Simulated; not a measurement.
**NiI2 under changes of volume**

One of the cells (28.618 Å³/atom); the others are scaled copies at fixed shape and fractional positions:

```
CELL_PARAMETERS angstrom
1.94600 1.12352 6.54467
-1.94600 1.12352 6.54467
0.00000 -2.24705 6.54467
ATOMIC_POSITIONS crystal
I 0.75000 0.75000 0.75000
I 0.25000 0.25000 0.25000
Ni 0.00000 0.00000 0.00000
```

| Quantity | Value |
| --- | --- |
| Program | unnamed code |
| Functional | r2SCAN |
| Potentials or basis | all-electron LAPW, scalar-relativistic |
| Cutoff | 223 eV (chosen from the basis error) |
| Basis error allowed | 0.002 eV/atom |
| k mesh | 8 × 8 × 8 |
| Occupations | fermi-dirac, width 0.05 eV |
| Spin | collinear spin, ferromagnetic start |
| Starting moments | [0.0, 0.0, 1.0] μB |

```tsv
volume (Å³/atom)	energy over the lowest point (meV/atom)	pressure (GPa)	gap on the mesh (eV)	largest force (eV/Å)
26.901	?	?	?	?
27.473	8.24	2.2	0.69	0.593
28.046	2.36	1.1	0.75	0.680
28.618	0.00	0.2	0.81	0.759
29.191	0.84	-0.6	0.86	0.832
29.763	4.53	-1.4	0.90	0.899
30.335	10.75	-2.1	0.94	0.961
```

Problem. What does the run at 26.901 Å³/atom give?

Solution. Energy over the lowest point 18.07 meV/atom; pressure 3.4 GPa; gap on the mesh 0.63 eV; largest force 0.499 eV/Å.

Worked out: A Birch-Murnaghan fit of order 3 (a polynomial in V^(-2/3)) to the other rows has its minimum at 28.75 Å³/atom with B0 = V·E''(V) = 44 GPa and B' = 4.5 at fixed shape and positions, which overstates the stiffness. It gives 18.08 meV/atom at 26.901 Å³/atom, against the run's 18.07, and -dE/dV = 3.3 GPa, against 3.4. A straight line through the other rows of the gap, of slope 2.53 eV per unit of ln V, extrapolates to 0.65 eV, against the run's 0.63.

Energies are extrapolated to zero smearing.

Caveats: spin-orbit coupling is left out, which moves the levels of the heavy elements.

A mesh can miss the band edges.

Time and hardware: 7 timed runs behind this (r2SCAN single point; inputs of 3 atoms) needed 31 to 33 s of wall time each (median 32 s), on 4 threads of AMD EPYC 7R43 (Zen 3). Launch command: `dft run input.yaml --threads 4 --pin off --max-ram 12288MiB --backend cpu --events-out ev --progress --plain --runs-dir out`. The hosts were shared with other jobs. The program was a development build.
